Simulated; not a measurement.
Runs of the program on CaSb2. It takes space group P2_1/m (No. 11, monoclinic). Conventional cell: a = 4.697 Å, b = 4.271 Å, c = 9.001 Å, α = 90.00°, β = 103.03°, γ = 90.00°. Around Sb (site symmetry m) lie 2 Sb at 2.96 Å and 4 Ca at 3.28 Å. Around Sb (site symmetry m) lie 2 Sb at 2.91 Å and 2 Ca at 3.30 to 3.35 Å. Ca (site symmetry m) is surrounded by 10 Sb at 3.28 to 3.73 Å. The cell is a database's computed one.

```csv
task,level,spin,cell,k mesh,cutoff (eV),smearing,points for each segment of the path,pressure (GPa),relaxed volume (Å³/atom),largest force (eV/Å)
single point,PBE,off,as given,6 × 6 × 3,420,gaussian 0.014 eV,-,0.2,-,0.38
band structure,r2SCAN,"SOC, no magnetisation",as given,5 × 5 × 3,500,fermi-dirac 0.05 eV,14,-0.2,-,(a)
single point,PBE,off,as given,6 × 6 × 3,420,gaussian 0.013 eV,-,0.2,-,0.38
relaxation of cell and atoms,PBE+D3(BJ),off,relaxed,6 × 6 × 3,420,fermi-dirac 0.05 eV,-,0.0,26.98,0.01
relaxation of cell and atoms,PBEsol+D3(BJ),off,relaxed,6 × 6 × 3,420,fermi-dirac 0.05 eV,-,0.0,25.50,-
```

Alike in all rows: potentials or basis built-in PAW.

Problem. Fill in the values left out.

Solution. (a) 0.07.

Caveats: the PAW data sets come from PBE, with cores solved anew for the run's functional, which leaves a small shift of forces and pressure (some runs); the plane-wave basis is chosen anew once the cell has moved, so the energies of steps on either side of that aren't comparable (some runs).

Wall-clock times with 6 atoms in the input: PBE single point (2 runs), 2.7 to 2.8 s each; PBE+D3(BJ) cell relaxation, 21 s; PBEsol+D3(BJ) cell relaxation, 26 s; r2SCAN band structure with spin-orbit coupling, 4 min. They ran on 2 threads of AMD EPYC 9R45 (Zen 5). This isn't a like-for-like benchmark. The hosts were shared with other jobs. The program was a development build.
